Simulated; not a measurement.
## Computed properties of MgZn2O3 (P-3m1)

All numbers come from an electronic-structure code. Calculated for a static, non-magnetic cell.

Structure: MgZn2O3 (P-3m1) from a database structure, at its r2SCAN minimum. It is trigonal, P-3m1 (No. 164); a = 3.006 Å, c = 7.343 Å in the conventional setting, 9.58 Å³ an atom. Mg has 6 O at 2.10 Å; Zn has 6 O at 2.13–2.14 Å; O has 3 Mg at 2.10 Å and 3 Zn at 2.14 Å; O has 6 Zn at 2.13 Å.

Relaxed lattice by functional, symmetry kept:
```json
{"functional": "PBE", "k mesh": "12×12×4", "a (Å)": "3.048", "c (Å)": "7.438", "volume (Å³/atom)": "9.97"}
{"functional": "r2SCAN", "k mesh": "12×12×4", "a (Å)": "3.006", "c (Å)": "7.343", "volume (Å³/atom)": "9.58"}
{"functional": "PBEsol", "k mesh": "12×12×4", "a (Å)": "3.009", "c (Å)": "7.334", "volume (Å³/atom)": "9.58"}
```

Gaps on the r2SCAN cell, each the least over its mesh and the special points:

| level | k mesh | gap (eV) | kind | edges | least direct gap (eV) | rough cost |
| --- | --- | --- | --- | --- | --- | --- |
| PBE | 12×12×4 | 1.97 | direct | Γ | 1.97 | 11 core-seconds |
| r2SCAN | 12×12×4 | 2.62 | direct | Γ | 2.62 | 18 core-seconds |
| HSE06 | 6×6×2 | 3.76 | direct | Γ | 3.76 | 110 core-seconds |
| PBE0 | 6×6×2 | 4.48 | direct | Γ | 4.48 | 110 core-seconds |

PBE: smearing of 0.02 eV; the others have fixed occupations.
Wave cutoffs: 420 eV, 500 eV (r2SCAN).
Costs come from shared machines and give only the order; PBE's includes the band path. The runs had 4 threads of Arm Neoverse V1 (shared host).

With HSE06 the gap is 3.76 eV and direct, at Γ.

r2SCAN covers 37 % of the step from PBE to HSE06, while HSE06 needs about 6 times r2SCAN's cost (on a coarser mesh). All these functionals give a gap of the same kind, direct.

r2SCAN (ground state on 9×9×4): ε∞: 4.07 along x and y, 3.98 along z. Born charges, averaged over directions: Mg +2.18, Zn +2.28, O -2.28 to -2.23 e.

On the PBEsol cell (a = 3.009 Å, c = 7.334 Å), with PBEsol: All optical modes at Γ are real, from 117 to 558 cm⁻¹ without the longitudinal term; this says nothing of other wave vectors. With the long-range field the highest mode reaches 624 cm⁻¹. The clamped-ion dielectric constant comes out as 4.57 along x and y, 4.44 along z. With the ions relaxed, ε⁰ is 20.8 along x and y, 17.6 along z. Born charges, averaged over directions: Mg +2.19, Zn +2.28, O -2.29 to -2.24 e.

The meshes of the hybrids are coarse, so their gaps aren't converged to the digits shown.
